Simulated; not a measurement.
# Relaxing Tl₂S

Theory: DFT PBE, scalar-relativistic, plane waves, PAW. Cutoff 420 eV, Γ-centred k mesh, Gaussian smearing, no spin polarisation in the final step.

A relaxed cell is given with its space group left out.

```yaml
crystal:
  lattice:
    - [7.30892, 0.00000, 0.00000]
    - [-3.65446, 6.32971, 0.00000]
    - [0.00000, 0.00000, 6.40452]
  atoms:
    - { symbol: Tl, position: [0.02460, 0.69545, 0.91347] }
    - { symbol: Tl, position: [0.67085, 0.97540, 0.91347] }
    - { symbol: Tl, position: [0.97312, 0.33686, 0.39698] }
    - { symbol: Tl, position: [0.36374, 0.02688, 0.39698] }
    - { symbol: Tl, position: [0.66314, 0.63626, 0.39698] }
    - { symbol: Tl, position: [0.30455, 0.32915, 0.91347] }
    - { symbol: S, position: [0.00000, 0.00000, 0.61754] }
    - { symbol: S, position: [0.66667, 0.33333, 0.71846] }
    - { symbol: S, position: [0.33333, 0.66667, 0.63064] }
```

Formation energies are uncorrected and refer to the elements' standard structures at the same level.

(1) What space group does it have?

(2) How far does it lie from the elements in energy?

(3) Is it a metal?

## Answers

(1) P3 (No. 143). Conventional cell: a = 7.309 Å, c = 6.405 Å. Around Tl on Wyckoff site d (3 atoms of the primitive cell) lie 3 S at 2.91–3.00 Å; Tl on Wyckoff site d (3 atoms of the primitive cell) has 3 S at 2.93–3.03 Å; S on Wyckoff site a (1 atom of the primitive cell) is coordinated by 6 Tl at 2.93–3.00 Å; around S on Wyckoff site c (1 atom of the primitive cell) lie 6 Tl at 2.91–3.03 Å.

(2) -0.353 eV/atom.

(3) No, the gap on the 3×3×3 mesh is 0.77 eV.

The final run used a 3×3×3 mesh on its 27-atom cell and 0.02 eV smearing. Spin–orbit coupling is left out.

Cost: 2 runs of about 5.9 core-minutes in all, on Intel Xeon 6975P-C (Granite Rapids) (shared hosts).